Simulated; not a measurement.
# Trial inputs on LiPd

All trials start from this input:

```yaml
crystal:
  lattice:
    - [2.7669990074, 0.0, 0.0]
    - [-1.3834995037, 2.3962914327, 0.0]
    - [0.0, 0.0, 4.149]
  atoms:
    - { symbol: Li, position: [0.6666666667, 0.3333333333, 0.0] }
    - { symbol: Pd, position: [0.0, 0.0, 0.5] }
basis:
  ecutwfc: 420
kpoints:
  mp_grid: { grid: [6, 6, 4] }
hamiltonian:
  xc: pbe
scf:
  occupations: { method: gaussian, width: 0.1 }
output:
  forces: true
  stress: true
  eigenvalues: true
```

Command:

```bash
dft run input.yaml --threads 1 --pin off --max-ram 1331MiB --backend cpu --events-out ev --progress --plain --runs-dir out
```

The run converges in 6 SCF iterations on 21 irreducible k-points: pressure 1.79 GPa, no gap.

Settings here are deliberately varied, not converged. Each trial's input is given as a difference from the reference's; energies are extrapolated to zero smearing where there is one, and pressure is positive in compression. Charged cells sit in a uniform background, and their pressures hang on that convention.

Trial 1:

```diff
+total_charge: -0.5
 scf:
-  occupations: { method: gaussian, width: 0.1 }
+  occupations: { method: fixed }
+  max_iter: 84
```

The program refuses the input:

```text
Error: inconsistent input (total_charge, scf.occupations.method): -0.5 gives a fractional electron count (21.500) which fixed/explicit occupations and the σ = 0 step fill (a smearing width below the step floor) cannot realise — use a smearing method with a finite width, such as fermi_dirac, or give a charge that leaves a whole count
```

Next try, with these keys changed back:

```diff
 scf:
-  occupations: { method: fixed }
+  occupations: { method: gaussian, width: 0.1 }
```

The run converges in 8 SCF iterations on 21 irreducible k-points: pressure -5.27 GPa (with the neutralising background of the charged cell), no gap.

Trial 2:

```diff
-basis:
-  ecutwfc: 420
+basis: {}
 hamiltonian:
+  pseudopotentials: { kind: nc }
```

The run converges in 11 SCF iterations on 21 irreducible k-points: at 1116 eV, the cutoff that these potentials take when none is typed, pressure 1.77 GPa, no gap.

Trial 3:

```diff
 basis:
+  xc_grid: 3
 hamiltonian:
-  xc: pbe
+  xc: rpbe
```

The run converges in 6 SCF iterations on 21 irreducible k-points: pressure 4.78 GPa, no gap.

Trial 4:

```diff
 scf:
-  occupations: { method: gaussian, width: 0.1 }
+  occupations: { method: fermi_dirac, width: 0.02 }
+  convergence: { dr2_threshold: "1e-8 eV" }
```

The run converges in 6 SCF iterations on 21 irreducible k-points: energy 0.01 meV per atom below the reference, pressure 1.79 GPa, no gap. It warns that the SCF threshold is loose for the stress.

Trial 5:

```diff
 hamiltonian:
+  dispersion: d3bj
+relax:
+  adjacent_minimum: "off"
+  f_tol: 0.003
+  max_steps: 5
```

The relaxation ends after 1 step and 6 SCF iterations, 0.00 meV per atom in free energy under its start, at 13.76 Å³/atom: pressure -3.60 GPa, no gap. It warns that the SCF threshold is loose for the stress.

Trial 6:

```diff
 basis:
-  ecutwfc: 420
+  ecutwfc: 530
 scf:
+  max_iter: 40
```

The run converges in 6 SCF iterations on 21 irreducible k-points: energy 1.26 meV per atom below the reference, pressure 1.78 GPa, no gap.

Trial 7 (one atom moved):

```diff
 crystal:
   atoms:
-    - { symbol: Li, position: [0.6666666667, 0.3333333333, 0.0] }
+    - { symbol: Li, position: [0.6666666667, 0.3333333333, 0.0482043866] }
 scf:
-  occupations: { method: gaussian, width: 0.1 }
+  occupations: { method: fermi_dirac }
```

The run converges in 6 SCF iterations on 24 irreducible k-points: energy 40.4 meV per atom above the reference, pressure 3.37 GPa, largest force 0.813 eV/Å, no gap.

Trial 8:

```diff
 basis:
-  ecutwfc: 420
+  ecutwfc: 500
 kpoints:
-  mp_grid: { grid: [6, 6, 4] }
+  mp_grid: { kspacing: 1.3 }
 hamiltonian:
-  xc: pbe
+  xc: r2scan
 scf:
-  occupations: { method: gaussian, width: 0.1 }
+  occupations: { method: methfessel_paxton, width: "0.01 Ry" }
```

The run converges in 11 SCF iterations on 6 irreducible k-points: pressure 5.85 GPa, no gap.

Trial 9:

```diff
 scf:
-  occupations: { method: gaussian, width: 0.1 }
+  occupations: { method: gaussian, width: "0.01 Ry" }
```

The run converges in 6 SCF iterations on 21 irreducible k-points: energy 0.13 meV per atom above the reference, pressure 1.82 GPa, no gap.

Trial 10:

```diff
 scf:
-  occupations: { method: gaussian, width: 0.1 }
+  occupations: { method: cold, width: 0.023 }
```

The run converges in 6 SCF iterations on 21 irreducible k-points: energy 0.03 meV per atom above the reference, pressure 1.80 GPa, no gap.

Wall times with 2 atoms in the input, where recorded: PBE single point (8 runs), 1.7 to 9 s each; RPBE single point, 2.3 s; PBE+D3(BJ) relaxation, 2.5 s; r2SCAN single point, 3.8 s. They ran on one thread (processor not recorded). The times give a sense of scale, and aren't a controlled comparison. The program was a development build.
